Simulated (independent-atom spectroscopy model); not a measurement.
# X-ray fluorescence of K₂SnCl₆

Material: K₂SnCl₆, density 2.754 g/cm³ (from a cell in the Crystallography Open Database). Calculated with the Sherman equation for a thick sample under monochromatic light: primary fluorescence only, ideal detector. Only a fixed set of main lines is modelled (Kα, Kβ; from Sc Lℓ, Lη, Lα, Lβ1-4,6,15, Lγ1-3; from Gd Mα and Mβ, which are rough), and Siegbahn partners within 80 eV are merged at their weighted mean. Lines under 1 keV or 0.3 % are left out.

Conditions: 30 keV photons, incidence 60°, take-off 40° from the surface.

| energy (keV) | assignment | relative intensity | depth (μm) |
| --- | --- | --- | --- |
| 25.044 | Sn Kα2 | 53.0 | 140 |
| 25.271 | Sn Kα1 | 100.0 | 140 |
| 28.471 | Sn Kβ1,3 | 31.5 | 160 |
| 29.111 | Sn Kβ2 | 6.0 | 160 |

The depth is the 1/e sampling depth of each line in this geometry.

No peak is listed for K, Cl: its lines are not excited, lie outside the range or fall under the cut.
